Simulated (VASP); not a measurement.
# NiBi under changes of volume

One of the cells (19.637 Å³/atom); the others are scaled copies at fixed shape and fractional positions:

```
CELL_PARAMETERS angstrom
4.14521 0.00000 0.00000
-2.07260 3.58986 0.00000
0.00000 0.00000 5.27854
ATOMIC_POSITIONS crystal
Bi 0.66667 0.33333 0.75000
Bi 0.33333 0.66667 0.25000
Ni 0.00000 0.00000 0.00000
Ni 0.00000 0.00000 0.50000
```

The cell comes from a database or a generator and needn't be the stable form of this composition.

* Program: VASP 6.6.1
* Functional: PBE
* Potentials or basis: VASP PAW PBE potentials, release 64 (Bi_d, Ni)
* Cutoff: 520 eV
* k mesh: 8 × 8 × 5
* Occupations: fermi-dirac, width 0.05 eV
* Spin: collinear spin, ferromagnetic start
* Starting moments: [0.0, 0.0, 1.0, 1.0] μB

```csv
volume (Å³/atom),energy over the lowest point (meV/atom),pressure (GPa)
18.097,?,?
18.482,31.78,7.8
18.867,15.97,5.3
19.637,0.72,1.1
20.022,0.00,-0.6
20.407,3.23,-2.2
```

Q: What does the run at 18.097 Å³/atom give?

A: Energy over the lowest point 54.03 meV/atom; pressure 10.7 GPa.

Worked out: A Birch-Murnaghan fit of order 3 (a polynomial in V^(-2/3)) to the other rows has its minimum at 19.89 Å³/atom with B0 = V·E''(V) = 88 GPa and B' = 5.4 at fixed shape and positions, which overstates the stiffness. It gives 53.99 meV/atom at 18.097 Å³/atom, against the run's 54.03, and -dE/dV = 10.7 GPa, against 10.7.

Energies are extrapolated to zero smearing.

Time and hardware: 6 timed runs behind this (PBE equation of state; inputs of 4 atoms) took 4.2 to 5.7 min of wall time each (median 4.9 min), on one MPI rank of Intel Xeon Platinum 8375C (Ice Lake). Launch command: `mpirun -np 1 vasp_std > vasp.out`. The hosts were shared with other jobs.
